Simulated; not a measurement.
## ScH₁₁Br₂O₆: do the settings matter for the field gradients?

This input was run with an electronic-structure code:

```yaml
crystal:
  lattice:
    - [7.412, 0.0, 0.0]
    - [-1.6439736482, 8.2049238049, 0.0]
    - [-3.5857773891, -1.5036541122, 7.7010618636]
  atoms:
    - { symbol: Sc, position: [0.8781954677, 0.8402262547, 0.3263255251] }
    - { symbol: Sc, position: [0.1218045323, 0.1597737453, 0.6736744749] }
    - { symbol: H, position: [0.0563094995, 0.8254733378, 0.6756518081] }
    - { symbol: H, position: [0.9436905005, 0.1745266622, 0.3243481919] }
    - { symbol: H, position: [0.0779700888, 0.8423452699, 0.1043745552] }
    - { symbol: H, position: [0.9220299112, 0.1576547301, 0.8956254448] }
    - { symbol: H, position: [0.162738171, 0.0240037432, 0.2199839654] }
    - { symbol: H, position: [0.837261829, 0.9759962568, 0.7800160346] }
    - { symbol: H, position: [0.4603074999, 0.8359028993, 0.0970168123] }
    - { symbol: H, position: [0.5396925001, 0.1640971007, 0.9029831877] }
    - { symbol: H, position: [0.5720091951, 0.0188733126, 0.2069227527] }
    - { symbol: H, position: [0.4279908049, 0.9811266874, 0.7930772473] }
    - { symbol: H, position: [0.5990586772, 0.5439808331, 0.3404750965] }
    - { symbol: H, position: [0.4009413228, 0.4560191669, 0.6595249035] }
    - { symbol: H, position: [0.6295170361, 0.6896777284, 0.4860762133] }
    - { symbol: H, position: [0.3704829639, 0.3103222716, 0.5139237867] }
    - { symbol: H, position: [0.2007719901, 0.6781754792, 0.4778318821] }
    - { symbol: H, position: [0.7992280099, 0.3218245208, 0.5221681179] }
    - { symbol: H, position: [0.0381125243, 0.5503180555, 0.303466169] }
    - { symbol: H, position: [0.9618874757, 0.4496819445, 0.696533831] }
    - { symbol: H, position: [0.6647176443, 0.6819265939, 0.967315218] }
    - { symbol: H, position: [0.3352823557, 0.3180734061, 0.032684782] }
    - { symbol: H, position: [0.7506231371, 0.5421552578, 0.0651570703] }
    - { symbol: H, position: [0.2493768629, 0.4578447422, 0.9348429297] }
    - { symbol: Br, position: [0.8679118628, 0.3133667775, 0.0873162316] }
    - { symbol: Br, position: [0.1320881372, 0.6866332225, 0.9126837684] }
    - { symbol: Br, position: [0.4654946526, 0.2480730839, 0.3023125297] }
    - { symbol: Br, position: [0.5345053474, 0.7519269161, 0.6976874703] }
    - { symbol: O, position: [0.0330434947, 0.9019453958, 0.5934155202] }
    - { symbol: O, position: [0.9669565053, 0.0980546042, 0.4065844798] }
    - { symbol: O, position: [0.056204433, 0.9193450639, 0.1854645209] }
    - { symbol: O, position: [0.943795567, 0.0806549361, 0.8145354791] }
    - { symbol: O, position: [0.5965003363, 0.9134125605, 0.1714233485] }
    - { symbol: O, position: [0.4034996637, 0.0865874395, 0.8285766515] }
    - { symbol: O, position: [0.6559449439, 0.6640654903, 0.3846047953] }
    - { symbol: O, position: [0.3440550561, 0.3359345097, 0.6153952047] }
    - { symbol: O, position: [0.0604518737, 0.6523225875, 0.3828968888] }
    - { symbol: O, position: [0.9395481263, 0.3476774125, 0.6171031112] }
    - { symbol: O, position: [0.714844414, 0.6484236934, 0.0816551798] }
    - { symbol: O, position: [0.285155586, 0.3515763066, 0.9183448202] }
kpoints:
  mp_grid: { grid: [4, 3, 3] }
scf:
  occupations: { method: fermi_dirac, width: 0.02 }
hamiltonian:
  xc: rpbe
  pseudopotentials: { kind: paw }
  hubbard: { sites: [{ species: Sc, l: d, u_eff: 6.0 }], double_counting: fll }
  dispersion: d3bjatm
output:
  forces: true
  stress: true
  populations: true
  efg:
    quadrupole_moments_barn: { Sc: -0.22, H: 0.00285783, Br: 0.2579, O: -0.02558 }
    contact_densities: true
```

It converged. Of its output the block on the nuclei alone is shown, without the SCF iterations, energies, forces and stress (one atom of each set, the first 14 sets):

```
--- PAW observables at the nuclei: V_zz in 10²¹ V/m², potentials from the cell's mean, atoms counted from 1 ---
  atom   1  Sc V_zz =    +3.284058   η = 0.5663   by run symmetry: allowed   C_q = -17.4698 MHz
            electrostatic potential = -2359.843529 V   contact ρ = 48596.461605 e/Å³
  atom   3  H  V_zz =    +3.704773   η = 0.0399   by run symmetry: allowed   C_q = +0.2560 MHz
            electrostatic potential = -35.066779 V   contact ρ = 2.971971 e/Å³
  atom   5  H  V_zz =    +3.263229   η = 0.1531   by run symmetry: allowed   C_q = +0.2255 MHz
            electrostatic potential = -34.138489 V   contact ρ = 2.872043 e/Å³
  atom   7  H  V_zz =    +3.649124   η = 0.1346   by run symmetry: allowed   C_q = +0.2522 MHz
            electrostatic potential = -34.049993 V   contact ρ = 2.946180 e/Å³
  atom   9  H  V_zz =    +3.332111   η = 0.1492   by run symmetry: allowed   C_q = +0.2303 MHz
            electrostatic potential = -34.146194 V   contact ρ = 2.886166 e/Å³
  atom  11  H  V_zz =    +3.627394   η = 0.1342   by run symmetry: allowed   C_q = +0.2507 MHz
            electrostatic potential = -34.086487 V   contact ρ = 2.944212 e/Å³
  atom  13  H  V_zz =    +3.682178   η = 0.1385   by run symmetry: allowed   C_q = +0.2544 MHz
            electrostatic potential = -34.008448 V   contact ρ = 2.952185 e/Å³
  atom  15  H  V_zz =    +3.423934   η = 0.1577   by run symmetry: allowed   C_q = +0.2366 MHz
            electrostatic potential = -34.085762 V   contact ρ = 2.908223 e/Å³
  atom  17  H  V_zz =    +3.525992   η = 0.1445   by run symmetry: allowed   C_q = +0.2437 MHz
            electrostatic potential = -34.081040 V   contact ρ = 2.920068 e/Å³
  atom  19  H  V_zz =    +3.514412   η = 0.1572   by run symmetry: allowed   C_q = +0.2429 MHz
            electrostatic potential = -34.080681 V   contact ρ = 2.923175 e/Å³
  atom  21  H  V_zz =    +3.459436   η = 0.1386   by run symmetry: allowed   C_q = +0.2391 MHz
            electrostatic potential = -34.117733 V   contact ρ = 2.916924 e/Å³
  atom  23  H  V_zz =    +3.296852   η = 0.1537   by run symmetry: allowed   C_q = +0.2278 MHz
            electrostatic potential = -34.142717 V   contact ρ = 2.884807 e/Å³
  atom  25  Br V_zz =    -7.850383   η = 0.9662   by run symmetry: allowed   C_q = -48.9549 MHz
            electrostatic potential = -4903.575241 V   contact ρ = 293393.967378 e/Å³
  atom  27  Br V_zz =    +3.042035   η = 0.8593   by run symmetry: allowed   C_q = +18.9701 MHz
            electrostatic potential = -4903.188260 V   contact ρ = 293394.129179 e/Å³
```

**Question.** Can these gradients be trusted, and how do they compare with a run on standard settings?

**Answer.** As results of these settings, within the limits told below. Against the standard input the change is `hamiltonian.hubbard`: not typed → {sites: [{species: Sc, l: d, u_eff: 6.0}], double_counting: fll}; `hamiltonian.dispersion`: not typed → d3bjatm; `hamiltonian.xc`: pbe → rpbe. A site carries the number of its first atom; V_zz in 10²¹ V/m².

| site | V_zz standard | η standard | V_zz here | η here |
| --- | --- | --- | --- | --- |
| Sc | 3.02 | 0.58 | 3.28 | 0.57 |
| H3 | 3.71 | 0.03 | 3.70 | 0.04 |
| H5 | 3.28 | 0.15 | 3.26 | 0.15 |
| H23 | 3.32 | 0.15 | 3.30 | 0.15 |
| Br25 | -7.68 | 0.94 | -7.85 | 0.97 |
| Br27 | 3.31 | 0.66 | 3.04 | 0.86 |
| O29 | 10.60 | 0.31 | 11.83 | 0.36 |
| O31 | -14.56 | 0.65 | -15.20 | 0.67 |
| O33 | -14.60 | 0.65 | -15.19 | 0.67 |
| O35 | -15.47 | 0.63 | -15.95 | 0.65 |
| O37 | -15.26 | 0.64 | -15.74 | 0.66 |
| O39 | -14.56 | 0.65 | -15.07 | 0.67 |

The largest change of V_zz is on O29, from 10.60 to 11.83. In per cent, |V_zz| changes by +9 on Sc, -1 to 0 on H, -8 to +2 on Br, +3 to +12 on O (all sites that start above 0.5). Where |V_zz| stays above 0.1, η moves most on Br27, from 0.66 to 0.86. The table leaves out 8 of the 20 sites, with |V_zz| up to 3.70; their tensors move by 0.02 at most along any direction. The statements above cover all sites. The dispersion term itself leaves the density as it is. At these positions, which the reference run relaxed to, the changed run has forces up to 0.7 eV/Å, so its atoms aren't at their own equilibrium.

On the reference run: The lattice is static: at room temperature water may turn and average the couplings of its hydrogen. The entry's hydrogen positions were far off; the other atoms hardly move on relaxation.

Run times: of two timed runs behind this (inputs of 40 atoms), the shorter took 2.2 min of wall time and the longer 9.2 min, on one thread of Intel Xeon Platinum 8488C (Sapphire Rapids). Launch command: `dft run input.yaml --threads 1 --pin off --max-ram 3072MiB --backend cpu --events-out ev --progress --plain --runs-dir out`. The hosts were shared, so the times are rough. The program was a development build.
